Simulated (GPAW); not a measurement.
# Al (P6_3/mmc) in GPAW: notebook, part 2 of 2

GPAW 26.7.0. The steps go on from the part before.

**3. Relaxation of cell and atoms, PBEsol+D3**

Contents of run.py:

```python
from ase import Atoms
from ase.calculators.mixing import SumCalculator
from ase.filters import FrechetCellFilter
from ase.io import write
from ase.optimize import BFGS
from dftd3.ase import DFTD3
from gpaw import GPAW, PW, setup_paths

setup_paths.insert(0, '.')

atoms = Atoms(['Al', 'Al', 'Al', 'Al'],
              cell=[[2.8270770242, 0.0, 0.0],
                    [-1.4135385121, 2.4483205214, 0.0],
                    [0.0, 0.0, 9.18599307]],
              scaled_positions=[[0.6666666667, 0.3333333333, 0.75],
                                [0.0, 0.0, 0.5],
                                [0.3333333333, 0.6666666667, 0.25],
                                [0.0, 0.0, 0.0]],
              pbc=True)

calc = GPAW(mode=PW(600),
            xc='PBEsol',
            kpts={'size': (9, 9, 3), 'gamma': True},
            occupations={'name': 'fermi-dirac', 'width': 0.05},
            nbands=16,
            convergence={'density': 1e-05, 'forces': 0.0001},
            maxiter=150,
            txt='gpaw.txt')
atoms.calc = SumCalculator([calc, DFTD3(method='pbesol', damping='d3zero')])
opt = BFGS(FrechetCellFilter(atoms), trajectory='relax.traj', logfile='-')
done = opt.run(fmax=0.02, steps=60)
calc.write('gs.gpw')
write('result.traj', atoms)
print('Converged:', done)
print('Cell:', atoms.cell.cellpar().round(4))
print('Volume:', round(atoms.get_volume(), 4))
print(atoms.get_scaled_positions().round(5))
```

Potentials or basis: PAW data sets generated in the run's folder for this functional, pw.

Run with:

```bash
> gpaw-setup -f PBEsol Al
> OMP_NUM_THREADS=1 python run.py
```

Wall time 42 s (1 thread of Intel Xeon Platinum 8488C (Sapphire Rapids), shared host); peak memory 0.23 GiB.

The run converged. Its results:

| Quantity | Value |
| --- | --- |
| Free energy | -16.8231 eV |
| Relaxed volume | 15.92 Å³/atom |
| Relaxed cell | a = 2.809 Å, b = 2.809 Å, c = 9.317 Å, α = 90.00°, β = 90.00°, γ = 120.00° |
| Space group after relaxing (to 0.05 Å) | P6_3/mmc (No. 194) |
| Energy gained by relaxing | 2.9 meV/atom |
| Ionic steps | 5 |
| Pressure after relaxing | 0.1 GPa |
| Band gap on the k mesh | none (metal or under the smearing width) |
| Dispersion energy per atom | -0.134 eV |

Step by step:
| step | energy change (eV) | largest force (eV/Å) | pressure (GPa) | volume (Å³) |
| --- | --- | --- | --- | --- |
| 1 | 0.0000 | 0.0000 | 0.08 | 63.58 |
| 2 | -0.0013 | 0.0000 | 0.08 | 63.59 |
| 3 | -0.0099 | 0.0000 | 0.12 | 63.71 |
| 4 | -0.0116 | 0.0000 | 0.08 | 63.67 |
| 5 | -0.0117 | 0.0000 | 0.08 | 63.68 |

Final structure:
```
Al
1.0
     2.80928    0.00000    0.00000
    -1.40464    2.43291    0.00000
     0.00000    0.00000    9.31720
Al
4
Direct
  0.66667 0.33333 0.75000
  0.00000 0.00000 0.50000
  0.33333 0.66667 0.25000
  0.00000 0.00000 0.00000
```

Levels at points of the mesh, in eV from the Fermi level:
| k point | band 2 | band 3 | band 4 | band 5 | band 6 | band 7 | band 8 | band 9 | band 10 | band 11 |
| --- | --- | --- | --- | --- | --- | --- | --- | --- | --- | --- |
| (0.00, 0.00, 0.00) | -9.61 | -9.61 | -4.75 | -4.54 | 3.30 | 3.31 | 11.26 | 11.26 | 11.39 | 11.39 |

Caveat: the real-space grid changes only in steps as the cell moves; pairwise dispersion overbinds metals, which lowers pressure and volume.

**4. Relaxation of cell and atoms, PBEsol+D3(BJ)**

run.py: that of step 3 with these lines changed.

```diff
@@ -28,3 +28,3 @@
             txt='gpaw.txt')
-atoms.calc = SumCalculator([calc, DFTD3(method='pbesol', damping='d3zero')])
+atoms.calc = SumCalculator([calc, DFTD3(method='pbesol', damping='d3bj')])
 opt = BFGS(FrechetCellFilter(atoms), trajectory='relax.traj', logfile='-')
```

Run with:

```bash
> gpaw-setup -f PBEsol Al
> OMP_NUM_THREADS=1 python run.py
```

Wall time 50 s (1 thread of Intel Xeon Platinum 8488C (Sapphire Rapids), shared host); peak memory 0.23 GiB.

The run converged. Its results:

- Free energy: -17.6069 eV
- Relaxed volume: 15.61 Å³/atom
- Relaxed cell: a = 2.792 Å, b = 2.792 Å, c = 9.250 Å, α = 90.00°, β = 90.00°, γ = 120.00°
- Space group after relaxing (to 0.05 Å): P6_3/mmc (No. 194)
- Energy gained by relaxing: 4.1 meV/atom
- Ionic steps: 6
- Pressure after relaxing: 0.1 GPa
- Band gap on the k mesh: none (metal or under the smearing width)
- Dispersion energy per atom: -0.335 eV

Step by step:
```
step  energy change (eV)  largest force (eV/Å)  pressure (GPa)  volume (Å³)
   1              0.0000                0.0000           -1.60        63.58
   2             -0.0023                0.0000           -1.45        63.47
   3             -0.0152                0.0000            0.69        62.04
   4             -0.0158                0.0000            0.24        62.32
   5             -0.0159                0.0000            0.24        62.33
   6             -0.0162                0.0000            0.08        62.46
```

Final structure:
```
Al
1.0
     2.79233    0.00000    0.00000
    -1.39617    2.41823    0.00000
     0.00000    0.00000    9.24961
Al
4
Direct
  0.66667 0.33333 0.75000
  0.00000 0.00000 0.50000
  0.33333 0.66667 0.25000
  0.00000 0.00000 0.00000
```

Levels at points of the mesh, in eV from the Fermi level:
```csv
k point,band 3,band 4,band 5,band 6,band 7,band 8,band 9,band 10
"(0.00, 0.00, 0.00)",-9.72,-4.82,-4.55,3.35,3.36,11.40,11.40,11.50
```

Caveat: the real-space grid changes only in steps as the cell moves; pairwise dispersion overbinds metals, which lowers pressure and volume.

**5. Relaxation of cell and atoms, PBEsol+D3(BJ)+ATM**

run.py: that of step 4 with these lines changed.

```diff
@@ -28,3 +28,3 @@
             txt='gpaw.txt')
-atoms.calc = SumCalculator([calc, DFTD3(method='pbesol', damping='d3bj')])
+atoms.calc = SumCalculator([calc, DFTD3(damping='d3bj', params_tweaks=dict(method='pbesol', atm=True))])
 opt = BFGS(FrechetCellFilter(atoms), trajectory='relax.traj', logfile='-')
```

Run with:

```bash
> gpaw-setup -f PBEsol Al
> OMP_NUM_THREADS=1 python run.py
```

Wall time 52 s (1 thread of Intel Xeon Platinum 8488C (Sapphire Rapids), shared host); peak memory 0.23 GiB.

It converged, with:

```
Free energy                            : -17.5343 eV
Relaxed volume                         : 15.66 Å³/atom
Relaxed cell                           : a = 2.795 Å, b = 2.795 Å, c = 9.260 Å, α = 90.00°, β = 90.00°, γ = 120.00°
Space group after relaxing (to 0.05 Å) : P6_3/mmc (No. 194)
Energy gained by relaxing              : 3.5 meV/atom
Ionic steps                            : 6
Pressure after relaxing                : 0.2 GPa
Band gap on the k mesh                 : none (metal or under the smearing width)
Dispersion energy per atom             : -0.316 eV
```

The path:
```tsv
step	energy change (eV)	largest force (eV/Å)	pressure (GPa)	volume (Å³)
1	0.0000	0.0000	-1.25	63.58
2	-0.0019	0.0000	-1.13	63.50
3	-0.0130	0.0000	0.71	62.29
4	-0.0137	0.0000	0.26	62.57
5	-0.0138	0.0000	0.26	62.57
6	-0.0141	0.0000	0.16	62.65
```

Final structure:
```
CELL_PARAMETERS angstrom
2.79516 0.00000 0.00000
-1.39758 2.42068 0.00000
0.00000 0.00000 9.25971
ATOMIC_POSITIONS crystal
Al 0.66667 0.33333 0.75000
Al 0.00000 0.00000 0.50000
Al 0.33333 0.66667 0.25000
Al 0.00000 0.00000 0.00000
```

Levels at points of the mesh, in eV from the Fermi level:
```
           k point  band 3  band 4  band 5  band 6  band 7  band 8  band 9  band 10
(0.00, 0.00, 0.00)   -9.70   -4.81   -4.55    3.35    3.36   11.37   11.37    11.48
```

Caveat: the real-space grid changes only in steps as the cell moves; pairwise dispersion overbinds metals, which lowers pressure and volume.

**6. Relaxation of cell and atoms, PBEsol+D4**

run.py: that of step 5 with these lines changed.

```diff
@@ -5,3 +5,3 @@
 from ase.optimize import BFGS
-from dftd3.ase import DFTD3
+from dftd4.ase import DFTD4
 from gpaw import GPAW, PW, setup_paths
@@ -28,3 +28,3 @@
             txt='gpaw.txt')
-atoms.calc = SumCalculator([calc, DFTD3(damping='d3bj', params_tweaks=dict(method='pbesol', atm=True))])
+atoms.calc = SumCalculator([calc, DFTD4(method='pbesol')])
 opt = BFGS(FrechetCellFilter(atoms), trajectory='relax.traj', logfile='-')
```

Potentials or basis: PAW data sets generated in the run's folder for this functional, pw.

Run with:

```bash
> gpaw-setup -f PBEsol Al
> OMP_NUM_THREADS=1 python run.py
```

Wall time 46 s (1 thread of Intel Xeon Platinum 8488C (Sapphire Rapids), shared host); peak memory 0.21 GiB.

Results (log left out):

```yaml
Free_energy: -17.1132 eV
Relaxed_volume: 15.85 Å³/atom
Relaxed_cell: a = 2.806 Å, b = 2.806 Å, c = 9.300 Å, α = 90.00°, β = 90.00°, γ = 120.00°
Space_group_after_relaxing_to_0.05_Å: P6_3/mmc (No. 194)
Energy_gained_by_relaxing: 2.8 meV/atom
Ionic_steps: 5
Pressure_after_relaxing: 0.2 GPa
Band_gap_on_the_k_mesh: none (metal or under the smearing width)
Dispersion_energy_per_atom: -0.208 eV
```

The path:
| step | energy change (eV) | largest force (eV/Å) | pressure (GPa) | volume (Å³) |
| --- | --- | --- | --- | --- |
| 1 | 0.0000 | 0.0000 | -0.20 | 63.58 |
| 2 | -0.0013 | 0.0000 | -0.18 | 63.57 |
| 3 | -0.0096 | 0.0000 | 0.37 | 63.31 |
| 4 | -0.0112 | 0.0000 | 0.15 | 63.41 |
| 5 | -0.0113 | 0.0000 | 0.16 | 63.41 |

Final structure:
```
Al
1.0
     2.80594    0.00000    0.00000
    -1.40297    2.43001    0.00000
     0.00000    0.00000    9.30004
Al
4
Direct
  0.66667 0.33333 0.75000
  0.00000 0.00000 0.50000
  0.33333 0.66667 0.25000
  0.00000 0.00000 0.00000
```

Levels at points of the mesh, in eV from the Fermi level:
| k point | band 4 | band 5 | band 6 | band 7 | band 8 | band 9 |
| --- | --- | --- | --- | --- | --- | --- |
| (0.00, 0.00, 0.00) | -4.76 | -4.54 | 3.32 | 3.33 | 11.29 | 11.29 |

Caveat: the real-space grid changes only in steps as the cell moves; pairwise dispersion overbinds metals, which lowers pressure and volume.

**7. The runs side by side**

| level | gap on the mesh (eV) | pressure (GPa) | relaxed volume (Å³/atom) |
| --- | --- | --- | --- |
| PBEsol | none | 0.0 | 16.25 |
| PBEsol+D3 | none | 0.1 | 15.92 |
| PBEsol+D3(BJ) | none | 0.1 | 15.61 |
| PBEsol+D3(BJ)+ATM | none | 0.2 | 15.66 |
| PBEsol+D4 | none | 0.2 | 15.85 |

Alike in all rows: task relaxation of cell and atoms; potentials or basis PAW data sets generated in the run's folder for this functional, pw; no spin polarisation; cell relaxed; k mesh 9 × 9 × 3; cutoff (eV) 600; smearing fermi-dirac 0.05 eV.

Caveats: the real-space grid changes only in steps as the cell moves; pairwise dispersion overbinds metals, which lowers pressure and volume (some runs).

Absolute energies hang on the potentials; compare differences alone.
